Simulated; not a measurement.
GdRh: the change of energy less free atoms and pressure with volume scale

Periodic Kohn-Sham DFT of a crystal at fixed atoms, scaled to volume_scale times the given cell; pressure positive in compression, energy less spherical unpolarised free atoms, largest_vzz the field gradient of largest size among the nuclei. The results are calculated, by an electronic-structure code.

The cell before it is scaled or strained (space group Pm-3m, No. 221):
```
cell vectors (Å)
   3.4350     0.0000     0.0000
   0.0000     3.4350     0.0000
   0.0000     0.0000     3.4350
atoms (fractions of the cell vectors)
Gd  0.00000  0.00000  0.00000
Rh  0.50000  0.50000  0.50000
```

Settings of every row: method all-electron LAPW; functional PBE; relativity scalar; k mesh 11x11x11; filling fermi-dirac; smearing width 0.03 eV; basis error target 0.25 meV/atom; nucleus gaussian.

Atom:
```csv
element,start moment (bohr magneton)
Gd,7
Rh,0
```

Limits: no spin-orbit coupling on heavy atoms; open f shell, the state may not be the lowest; with one magnetic atom in the cell only parallel moments are possible.

```csv
row,volume scale,V (Å³/atom),energy less free atoms (eV/atom),pressure (GPa)
1,0.9405,19.059,-11.4078,10.584
2,0.98,19.86,-11.4462,5.01
3,1,20.265,?,?
4,1.02,20.67,-11.4596,0.427
5,1.06,21.481,-11.452,-3.295
```

Cell moment is 7.02 bohr magneton in every row.

Question: what energy less free atoms and pressure should row 3 give?

Worked fit of energy less free atoms. Take u = (V_r/V)^(2/3) − 1 with V_r = 20.265 Å³ an atom, which is twice the finite (Eulerian) strain; such expansions in the strain, on which the Birch-Murnaghan equation of state is built, carry the rest volume and the bulk modulus. The shown rows have u = 0.04175, 0.01355, -0.01311, -0.0381. Least squares give energy less free atoms = −11.45579 + 0.4964 × u + 15.641 × u² eV/atom; a straight line predicts inner rows, each left out in turn, worse (root mean square 0.016 against 1.9e-05 eV/atom). All shown rows lie on it to the printed digit. The withheld row has u = 0, so the fit gives −11.45579 + 0.4964 × (0) + 15.641 × (0)² = -11.4558 eV/atom.

The calculation gave -11.4558 eV/atom. The fit meets it to the printed digit.

Worked fit of pressure. Take u = (V_r/V)^(2/3) − 1 with V_r = 20.265 Å³ an atom, which is twice the finite (Eulerian) strain; such expansions in the strain, on which the Birch-Murnaghan equation of state is built, carry the rest volume and the bulk modulus. The shown rows have u = 0.04175, 0.01355, -0.01311, -0.0381. Least squares give pressure = 2.5991 + 172.098 × u + 457.95 × u² GPa; a straight line predicts inner rows, each left out in turn, worse (root mean square 0.46 against 0.012 GPa). The rows lie off it by 0.002, -0.005, 0.005, -0.002 (root mean square 0.0038 GPa). The withheld row has u = 0, so the fit gives 2.5991 + 172.098 × (0) + 457.95 × (0)² = 2.599 GPa.

The calculation gave 2.601 GPa. The fit lies 0.002 GPa (0.014 % of the column's range) below it; its largest miss of a shown row is 0.005 GPa.

Cost: 5 timed runs behind this (inputs of 2 atoms) needed 68 to 96 s of wall time each (median 72 s), on one thread (processor not recorded). The program was a development build.
